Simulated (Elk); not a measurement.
# BiTe (R-3m) in Elk: further runs

Runs on BiTe. Level: LDA. Tasks: equation of state.

Program: Elk 11.2.3 (patched build). These are calculated values, not measurements. Logs are shortened: lines on timing, memory, paths and dates and some standing lists are left out, and cuts for length are marked.

## (1) Starting point

It takes space group R-3m (No. 166, trigonal). Conventional cell: a = 4.845 Å, b = 4.845 Å, c = 9.952 Å, α = 90.00°, β = 90.00°, γ = 120.00°. Bi (site symmetry -3m) has 6 Te at 3.25 Å as nearest neighbours. Around Te (site symmetry -3m) lie 6 Bi at 3.25 Å.

The cell comes from a database or a generator and needn't be the stable form of this composition.

## (2) Equation of state, LDA, 31.70 Å³/atom (volume scaled by 0.94)

Input file elk.in:

```
tasks
  0

xctype
  3

rgkmax
  10.0

gmaxvr
  20.0

lmaxapw
  10

lmaxo
  10

nrmtscf
  1.5

nxlo
  2

lorbcnd
  .true.

nempty
  8

epspot
  1e-06

epsengy
  1e-05

maxscl
  120

stype
  3

swidth
  0.001837466

tforce
  .true.

sppath
  './'

avec
  4.48479418766 2.58929713160 6.14080321345
  -4.48479418766 2.58929713160 6.14080321345
  0.00000000000 -5.17859426301 6.14080321345

atoms
  2
  'Bi.in'
  1
  0.5000000000 0.5000000000 0.5000000000   0.000 0.000 0.000
  'Te.in'
  1
  0.0000000000 0.0000000000 0.0000000000   0.000 0.000 0.000

ngridk
  7 7 7
```

Input file Bi.in:

```
 'Bi'                                       : spsymb
 'bismuth'                                  : spname
  -83.0000                                  : spzn
   380947.9285                              : spmass
  0.219529E-06    2.8000    49.7254    700    : rminsp, rmt, rmaxsp, nrmt
  24                                        : nstsp
   1   0   1   2.00000  T                   : nsp, lsp, ksp, occsp, spcore
   2   0   1   2.00000  T
   2   1   1   2.00000  T
   2   1   2   4.00000  T
   3   0   1   2.00000  T
   3   1   1   2.00000  T
   3   1   2   4.00000  T
   3   2   2   4.00000  T
   3   2   3   6.00000  T
   4   0   1   2.00000  T
   4   1   1   2.00000  T
   4   1   2   4.00000  T
   4   2   2   4.00000  T
   4   2   3   6.00000  T
   4   3   3   6.00000  T
   4   3   4   8.00000  T
   5   0   1   2.00000  T
   5   1   1   2.00000  T
   5   1   2   4.00000  T
   5   2   2   4.00000  F
   5   2   3   6.00000  F
   6   0   1   2.00000  F
   6   1   1   1.00000  F
   6   1   2   2.00000  F
   1                                        : apword
    0.1500   0  F                           : apwe0, apwdm, apwve
   0                                        : nlx
   5                                        : nlorb
   0   2                                    : lorbl, lorbord
    0.1500   0  F                           : lorbe0, lorbdm, lorbve
    0.1500   1  F
   1   2                                    : lorbl, lorbord
    0.1500   0  F                           : lorbe0, lorbdm, lorbve
    0.1500   1  F
   2   2                                    : lorbl, lorbord
    0.1500   0  F                           : lorbe0, lorbdm, lorbve
    0.1500   1  F
   2   2                                    : lorbl, lorbord
    0.1500   0  F                           : lorbe0, lorbdm, lorbve
   -0.9498   0  T
   0   2                                    : lorbl, lorbord
    0.1500   0  F                           : lorbe0, lorbdm, lorbve
   -0.5393   0  T
```

Input file Te.in:

```
 'Te'                                       : spsymb
 'tellurium'                                : spname
  -52.0000                                  : spzn
   232600.5708                              : spmass
  0.277350E-06    2.6000    40.9670    600    : rminsp, rmt, rmaxsp, nrmt
  17                                        : nstsp
   1   0   1   2.00000  T                   : nsp, lsp, ksp, occsp, spcore
   2   0   1   2.00000  T
   2   1   1   2.00000  T
   2   1   2   4.00000  T
   3   0   1   2.00000  T
   3   1   1   2.00000  T
   3   1   2   4.00000  T
   3   2   2   4.00000  T
   3   2   3   6.00000  T
   4   0   1   2.00000  T
   4   1   1   2.00000  T
   4   1   2   4.00000  T
   4   2   2   4.00000  F
   4   2   3   6.00000  F
   5   0   1   2.00000  F
   5   1   1   2.00000  F
   5   1   2   2.00000  F
   1                                        : apword
    0.1500   0  F                           : apwe0, apwdm, apwve
   0                                        : nlx
   5                                        : nlorb
   0   2                                    : lorbl, lorbord
    0.1500   0  F                           : lorbe0, lorbdm, lorbve
    0.1500   1  F
   1   2                                    : lorbl, lorbord
    0.1500   0  F                           : lorbe0, lorbdm, lorbve
    0.1500   1  F
   2   2                                    : lorbl, lorbord
    0.1500   0  F                           : lorbe0, lorbdm, lorbve
    0.1500   1  F
   2   2                                    : lorbl, lorbord
    0.1500   0  F                           : lorbe0, lorbdm, lorbve
   -1.5022   0  T
   0   2                                    : lorbl, lorbord
    0.1500   0  F                           : lorbe0, lorbdm, lorbve
   -0.5594   0  T
```

Potentials or basis: APW+lo converged.

Command:

```console
$ OMP_NUM_THREADS=2 elk
```

INFO.OUT:

```text
┌─────────────────────────┐
│ Elk code version 11.2.3 │
└─────────────────────────┘

All units are atomic (Hartree, Bohr, etc.)

┌─────────────────────────────────────────────────┐
│ Ground-state run starting from atomic densities │
└─────────────────────────────────────────────────┘

Lattice vectors :
   4.484794188       2.589297132       6.140803213
  -4.484794188       2.589297132       6.140803213
   0.000000000      -5.178594263       6.140803213

Reciprocal lattice vectors :
  0.7004987346      0.4044331330      0.3410620776
 -0.7004987346      0.4044331330      0.3410620776
 -0.3713868219E-17 -0.8088662660      0.3410620777

Unit cell volume      :    427.8591642
Brillouin zone volume :   0.5797473426

Muffin-tin inner radius fraction :   0.1000000000E-01

Nuclei treated as point charges

Species : 1 (Bi)
 parameters loaded from : Bi.in
 name : bismuth
 nuclear charge    :   -83.00000000
 electronic charge :    83.00000000
 atomic mass :    380947.9285
 muffin-tin radius :    2.800000000
 number of radial points in muffin-tin :   1049
 inner part over the whole radius :   0.9974849821E-02
 number on inner part of muffin-tin    :    761
 approximate nuclear radius :   0.1052171418E-03
 number of mesh points to nuclear radius :    412
 atomic positions (lattice), magnetic fields (Cartesian) :
  1 :   0.00000000  0.00000000  0.00000000    0.00000000  0.00000000  0.00000000

Species : 2 (Te)
 parameters loaded from : Te.in
 name : tellurium
 nuclear charge    :   -52.00000000
 electronic charge :    52.00000000
 atomic mass :    232600.5708
 muffin-tin radius :    2.600000000
 number of radial points in muffin-tin :    897
 inner part over the whole radius :   0.9944717976E-02
 number on inner part of muffin-tin    :    646
 approximate nuclear radius :   0.8944870508E-04
 number of mesh points to nuclear radius :    338
 atomic positions (lattice), magnetic fields (Cartesian) :
  1 :   0.50000000  0.50000000  0.50000000    0.00000000  0.00000000  0.00000000

Total number of atoms per unit cell :    2
Total muffin-tin volume :    165.5744992
 ratio of muffin-tin to unit cell volume :   0.3869836457

Spin treatment :
 spin-unpolarised

Number of Bravais lattice symmetries :   12
Number of crystal symmetries         :   12
Crystal has inversion symmetry
Real symmetric eigensolver will be used

k-point grid :      7     7     7
k-point offset :    0.000000000       0.000000000       0.000000000
k-point set is reduced with full crystal symmetry group
Total number of k-points :       44

Muffin-tin radius times maximum |G+k| :    10.00000000
 using average radius
Maximum |G+k| for APW functions       :    3.703703704
Maximum (1/2)|G+k|²                   :    6.858710562
Maximum |G| for potential and density :    20.00000000
Constant for pseudocharge density :   14
 order of it for each species :   21  21
 order of it for pair densities of each species (exact exchange by exxq0 0: 25) :   20  18
Radial integration step length :    1

G-vector grid sizes :     54    54    54
Number of G-vectors :    57897

Maximum angular momentum used for
 APW functions            :   10
 outer part of muffin-tin :   10
 inner part of muffin-tin :    2

Total nuclear charge    :   -135.0000000
Total core charge       :    104.0000000
Total valence charge    :    31.00000000
Total excess charge     :    0.000000000
Total electronic charge :    135.0000000

Effective Wigner radius, rₛ :   0.9112261062

Number of empty states         :     16
Total number of valence states :     32
Total number of core states    :    104

Conduction state local-orbitals added automatically
Third-order local-orbitals added for an l without core states : F
Total number of local-orbitals :    304

Exchange-correlation functional :      3     0     0
 Perdew-Wang/Ceperley-Alder, Phys. Rev. B 45, 13244 (1992)
 gradient requirement :    0
 local density approximation (LDA)

Smearing type :    3
[... 16 lines left out ...]

Energies :
 Fermi                       :     0.10762661800419
[... 53 lines left out ...]
 muffin-tins (core leakage)
  species : 1 (Bi)
   atom 1                    :    81.05530060     (  0.7010568842E-03)
  species : 2 (Te)
   atom 1                    :    50.00371191     (  0.4165686400E-03)
 total in muffin-tins        :    131.0590125
 total calculated charge     :    134.9988867
 total charge                :    135.0000000
 error                       :   0.1113270750E-02

RMS change in Kohn-Sham potential (target) :   0.6296128424E-01 (  0.1000000000E-05)
Absolute change in total energy (target)   :   0.2367632330     (  0.1000000000E-04)

[... 13 loops left out; their totals and residuals stand in TOTENERGY.OUT and RMSDVS.OUT ...]

┌──────────────────┐
│ Loop number : 16 │
└──────────────────┘

Energies :
 Fermi                       :     0.24701058939040
 sum of occupied eigenvalues :     -17490.793203627
 electron kinetic            :      32405.254297617
 core electron kinetic       :      32087.560373573
 Coulomb                     :     -60208.990103588
 Coulomb potential           :     -49155.911129723
 nuclear-nuclear             :     -2235.8425590066
 electron-nuclear            :     -66824.481263318
 Madelung                    :     -35631.034538727
 xc potential                :     -740.13637152185
 exchange                    :     -543.88358065210
 correlation                 :     -13.735977139202
 electron entropic           :    -0.45674250084470E-03
 total energy                :     -28361.355820504

Density of states at Fermi energy :    38.86171577
 (states/Hartree/unit cell)

Estimated indirect band gap :   0.3225281430E-02
 from k-point 26 to k-point 35
Estimated direct band gap   :   0.6621066637E-02
 at k-point 20

Charges :
 core                        :    104.0000000
 valence                     :    31.00000000
 interstitial                :    3.928914941
 muffin-tins (core leakage)
  species : 1 (Bi)
   atom 1                    :    81.13703243     (  0.6774578479E-03)
  species : 2 (Te)
   atom 1                    :    49.93405263     (  0.4069582612E-03)
 total in muffin-tins        :    131.0710851
 total calculated charge     :    134.9989200
 total charge                :    135.0000000
 error                       :   0.1080001276E-02

RMS change in Kohn-Sham potential (target) :   0.5871537756E-08 (  0.1000000000E-05)
Absolute change in total energy (target)   :   0.2668661182E-05 (  0.1000000000E-04)

Convergence targets achieved

┌──────────────────┐
│ Loop number : 17 │
└──────────────────┘

Energies :
 Fermi                       :     0.24701058853752
 sum of occupied eigenvalues :     -17490.793203793
 electron kinetic            :      32405.254297604
 core electron kinetic       :      32087.560373556
 Coulomb                     :     -60208.990103595
 Coulomb potential           :     -49155.911129793
 nuclear-nuclear             :     -2235.8425590066
 electron-nuclear            :     -66824.481263346
 Madelung                    :     -35631.034538699
 xc potential                :     -740.13637160404
 exchange                    :     -543.88358065251
 correlation                 :     -13.735977139250
 electron entropic           :    -0.45674250064865E-03
 total energy                :     -28361.355820526

Density of states at Fermi energy :    38.86171576
 (states/Hartree/unit cell)

Estimated indirect band gap :   0.3225281486E-02
 from k-point 26 to k-point 35
Estimated direct band gap   :   0.6621066635E-02
 at k-point 20

Charges :
 core                        :    104.0000000
 valence                     :    31.00000000
 interstitial                :    3.928914940
 muffin-tins (core leakage)
  species : 1 (Bi)
   atom 1                    :    81.13703243     (  0.6774578474E-03)
  species : 2 (Te)
   atom 1                    :    49.93405263     (  0.4069582601E-03)
 total in muffin-tins        :    131.0710851
 total calculated charge     :    134.9989200
 total charge                :    135.0000000
 error                       :   0.1080001274E-02

┌──────────────────────────────┐
│ Self-consistent loop stopped │
└──────────────────────────────┘

Warning : core states of species 1 leak from the muffin-tin :   0.6774578474E-03

Warning : core states of species 2 leak from the muffin-tin :   0.4069582601E-03

Wrote STATE.OUT

Forces :
 species :    1 (Bi)
  atom :    1
   Hellmann-Feynman          :     0.00000000    0.00000000    0.00000000
   IBS                       :     0.00000000    0.00000000   -0.00000000
   total force               :     0.00000000    0.00000000   -0.00000000
   total magnitude           :     0.00000000
 species :    2 (Te)
  atom :    1
   Hellmann-Feynman          :     0.00000000    0.00000000   -0.00000000
   IBS                       :     0.00000000   -0.00000000    0.00000000
   total force               :     0.00000000   -0.00000000    0.00000000
   total magnitude           :     0.00000000
```

Run time: 87 s. Hardware: 2 threads of Arm Neoverse V1, shared host; peak memory 0.3 GiB.

What came out:

* Free energy: -771751.8077 eV
* Band gap on the k mesh: none (metal or under the smearing width)
* Density of states at the Fermi level: 1.43 states/eV per cell

Caveat: spin-orbit coupling is left out, which moves the levels of the heavy elements; some core charge leaks from the spheres.

## (3) Equation of state, LDA, 32.38 Å³/atom (volume scaled by 0.96)

Edit elk.in of step 2 so:

```diff
@@ -52,5 +52,5 @@
 avec
-  4.48479418766 2.58929713160 6.14080321345
-  -4.48479418766 2.58929713160 6.14080321345
-  0.00000000000 -5.17859426301 6.14080321345
+  4.51637828587 2.60753221921 6.18404973131
+  -4.51637828587 2.60753221921 6.18404973131
+  0.00000000000 -5.21506443842 6.18404973131
```

Bi.in is that of step 2.

Te.in is that of step 2.

Potentials or basis: APW+lo converged.

Command:

```console
$ OMP_NUM_THREADS=2 elk
```

Run time: 89 s. Hardware: 2 threads of Arm Neoverse V1, shared host; peak memory 0.31 GiB.

The run converged. Its results:

```yaml
Free_energy: -771751.8002 eV
Band_gap_on_the_k_mesh: none (metal or under the smearing width)
Density_of_states_at_the_Fermi_level: 1.39 states/eV per cell
```

Caveat: spin-orbit coupling is left out, which moves the levels of the heavy elements; some core charge leaks from the spheres.

## (4) Equation of state, LDA, 33.05 Å³/atom (volume scaled by 0.98)

Edit elk.in of step 3 so:

```diff
@@ -52,5 +52,5 @@
 avec
-  4.51637828587 2.60753221921 6.18404973131
-  -4.51637828587 2.60753221921 6.18404973131
-  0.00000000000 -5.21506443842 6.18404973131
+  4.54752670678 2.62551576820 6.22669969797
+  -4.54752670678 2.62551576820 6.22669969797
+  0.00000000000 -5.25103153660 6.22669969797
```

Bi.in is that of step 3.

Te.in is that of step 3.

Command:

```console
$ OMP_NUM_THREADS=2 elk
```

It took 91 s on 2 threads of Arm Neoverse V1, shared host; peak memory 0.31 GiB.

The run converged. Its results:

```yaml
Free_energy: -771751.7836 eV
Band_gap_on_the_k_mesh: none (metal or under the smearing width)
Density_of_states_at_the_Fermi_level: 1.36 states/eV per cell
```

Caveat: spin-orbit coupling is left out, which moves the levels of the heavy elements; some core charge leaks from the spheres.

## (5) Equation of state, LDA, 33.72 Å³/atom

Edit elk.in of step 4 so:

```diff
@@ -52,5 +52,5 @@
 avec
-  4.54752670678 2.62551576820 6.22669969797
-  -4.54752670678 2.62551576820 6.22669969797
-  0.00000000000 -5.25103153660 6.22669969797
+  4.57825417059 2.64325627782 6.26877326943
+  -4.57825417059 2.64325627782 6.26877326943
+  0.00000000000 -5.28651255565 6.26877326943
```

Bi.in is that of step 4.

Te.in is that of step 4.

Command:

```console
$ OMP_NUM_THREADS=2 elk
```

Run time: 92 s. Hardware: 2 threads of Arm Neoverse V1, shared host; peak memory 0.32 GiB.

Results (log left out):

- Free energy: -771751.7591 eV
- Band gap on the k mesh: none (metal or under the smearing width)
- Density of states at the Fermi level: 1.32 states/eV per cell

Caveat: spin-orbit coupling is left out, which moves the levels of the heavy elements; some core charge leaks from the spheres.

## (6) Equation of state, LDA, 34.40 Å³/atom (volume scaled by 1.02)

Edit elk.in of step 5 so:

```diff
@@ -52,5 +52,5 @@
 avec
-  4.57825417059 2.64325627782 6.26877326943
-  -4.57825417059 2.64325627782 6.26877326943
-  0.00000000000 -5.28651255565 6.26877326943
+  4.60857461820 2.66076179641 6.31028953401
+  -4.60857461820 2.66076179641 6.31028953401
+  0.00000000000 -5.32152359281 6.31028953401
```

Bi.in is that of step 5.

Te.in is that of step 5.

Potentials or basis: APW+lo converged.

Command:

```console
$ OMP_NUM_THREADS=2 elk
```

Run time: 94 s. Hardware: 2 threads of Arm Neoverse V1, shared host; peak memory 0.32 GiB.

Results (log left out):

```
Free energy                          : -771751.7273 eV
Band gap on the k mesh               : none (metal or under the smearing width)
Density of states at the Fermi level : 1.30 states/eV per cell
```

Caveat: spin-orbit coupling is left out, which moves the levels of the heavy elements; some core charge leaks from the spheres.

## (7) Equation of state, LDA, 35.07 Å³/atom (volume scaled by 1.04)

Edit elk.in of step 6 so:

```diff
@@ -52,5 +52,5 @@
 avec
-  4.60857461820 2.66076179641 6.31028953401
-  -4.60857461820 2.66076179641 6.31028953401
-  0.00000000000 -5.32152359281 6.31028953401
+  4.63850126598 2.67803995467 6.35126658830
+  -4.63850126598 2.67803995467 6.35126658830
+  0.00000000000 -5.35607990915 6.35126658830
```

Bi.in is that of step 6.

Te.in is that of step 6.

Command:

```console
$ OMP_NUM_THREADS=2 elk
```

It took 98 s on 2 threads of Arm Neoverse V1, shared host; peak memory 0.32 GiB.

Results (log left out):

```
Free energy                          : -771751.6893 eV
Band gap on the k mesh               : none (metal or under the smearing width)
Density of states at the Fermi level : 1.28 states/eV per cell
```

Caveat: spin-orbit coupling is left out, which moves the levels of the heavy elements; some core charge leaks from the spheres.

## (8) Equation of state, LDA, 35.75 Å³/atom (volume scaled by 1.06)

Edit elk.in of step 7 so:

```diff
@@ -52,5 +52,5 @@
 avec
-  4.63850126598 2.67803995467 6.35126658830
-  -4.63850126598 2.67803995467 6.35126658830
-  0.00000000000 -5.35607990915 6.35126658830
+  4.66804665659 2.69509799386 6.39172160632
+  -4.66804665659 2.69509799386 6.39172160632
+  0.00000000000 -5.39019598772 6.39172160632
```

Bi.in is that of step 7.

Te.in is that of step 7.

Command:

```console
$ OMP_NUM_THREADS=2 elk
```

Run time: 97 s. Hardware: 2 threads of Arm Neoverse V1, shared host; peak memory 0.33 GiB.

It converged, with:

| Item | Value |
| --- | --- |
| Free energy | -771751.6456 eV |
| Band gap on the k mesh | none (metal or under the smearing width) |
| Density of states at the Fermi level | 1.27 states/eV per cell |

Caveat: spin-orbit coupling is left out, which moves the levels of the heavy elements; some core charge leaks from the spheres.

## (9) Equation of state, LDA

Potentials or basis: APW+lo converged.

No new run: the results of the series are fitted here.

Results:

- Equilibrium volume: 31.54 Å³/atom (rough: see the caveat)
- Bulk modulus at fixed shape and positions: 59 GPa (rough)

Energy against volume, from the lowest point:
```
volume (Å³/atom)  energy (meV/atom)
          31.701               0.00
          32.376               3.72
          33.050              12.03
          33.725              24.31
          34.399              40.19
          35.074              59.21
          35.748              81.03
```

Caveat: the minimum lies near or beyond the end of the volumes run; the cell was scaled at fixed shape and fractional positions, which overstates the stiffness of a crystal with free parameters, most of all of layers and chains; spin-orbit coupling is left out, which moves the levels of the heavy elements.
